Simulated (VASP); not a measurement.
Write the native input for VASP 6.6.1 that does the following.

| Quantity | Value |
| --- | --- |
| Task | relaxation of cell and atoms |
| Functional | AM05 |
| Potentials or basis | VASP PAW PBE potentials, release 64 (Zr_sv, Ge_d, Te) |
| Cutoff | 600 eV |
| k mesh | 10 × 10 × 6 |
| Occupations | methfessel-paxton, width 0.1 eV |
| Spin | no spin polarisation |
| Further INCAR settings | ALGO = Normal; EDIFF = 1e-07; IBRION = 2; EDIFFG = -0.005; NSW = 90; ISIF = 3 |

The structure of ZrGeTe lies in POSCAR:

```
ZrGeTe                                  
1.0
    3.8324477910      0.0000000000     -0.0000000000
    0.0000000000      3.8324477910      0.0000000000
    0.0000000000      0.0000000000      8.5754390695
  Zr              Ge              Te            
     2     2     2
Direct
     0.0000000000000000    0.5000000000000000    0.2478940216814109
     0.5000000000000000    0.0000000000000000    0.7521059783185888
     0.0000000000000000    0.0000000000000000    0.0000000000000000
     0.5000000000000000    0.5000000000000000    0.0000000000000000
     0.0000000000000000    0.5000000000000000    0.6200987243296318
     0.5000000000000000    0.0000000000000000    0.3799012756703681
```

The input as run:

INCAR

```
SYSTEM = ZrGeTe
  PREC = Accurate
  ENCUT = 600
  EDIFF = 1E-7
  ISMEAR = 1
  SIGMA = 0.1
  LREAL = .False.
  LASPH = .True.
  NELM = 80
  ALGO = Normal
  ISIF = 3
  LWAVE = .False.
  LCHARG = .False.
  GGA = AM
  IBRION = 2
  NSW = 90
  EDIFFG = -0.005
  KPAR = 2
```

KPOINTS

```
Automatic mesh
0
Gamma
  10 10 6
  0 0 0
```

Potentials or basis: VASP PAW PBE potentials, release 64 (Zr_sv, Ge_d, Te).

Run with:

```sh
$ cat potpaw_PBE.64/Zr_sv/POTCAR potpaw_PBE.64/Ge_d/POTCAR potpaw_PBE.64/Te/POTCAR > POTCAR
$ mpirun -np 2 vasp_std > vasp.out
```

It gave:

```json
{
 "Pressure after relaxing": "0.0 GPa",
 "Largest force after relaxing": "0.004 eV/Å",
 "Band gap on the k mesh": "none (metal or under the smearing width)"
}
```

Caveat: the relaxation stopped at its first step, so nothing moved; the PAW data sets were made with another functional, which shifts forces and pressure a little.

It took 4 min on 2 MPI ranks on Intel(R) Xeon(R) Platinum 8488C (Sapphire Rapids), with other jobs on the host, peak memory 0.56 GiB a rank.
